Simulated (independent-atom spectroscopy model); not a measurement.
Neutron scattering length density of CsPbF₃

Material: CsPbF₃, density 6.058 g/cm³ (from a cell in the Crystallography Open Database). Computed from tabulated neutron scattering lengths and cross sections; absorption goes as the wavelength, and magnetic scattering is left out.

Input settings:

```yaml
task: "neutron"
elements: ["Cs", "Pb", "F"]
counts: [1, 1, 3]
density: 6.058   # g/cm^3
wavelength: 6.0   # A
hydrogen: "none present"
```

Wavelength 6 Å.

```
Scattering length density                                : 2.92 × 10⁻⁶ Å⁻²
Critical q                                               : 0.0121 Å⁻¹
Absorption coefficient                                   : 0.895 cm⁻¹
Incoherent coefficient                                   : 0.00198 cm⁻¹
N × coherent cross section (no crystal structure)        : 0.247 cm⁻¹
1/e length, absorption and incoherent                    : 11.1 mm
X-ray scattering length density at Cu Kα (rₑNΣf₁, Henke) : 41.4 × 10⁻⁶ Å⁻²
```
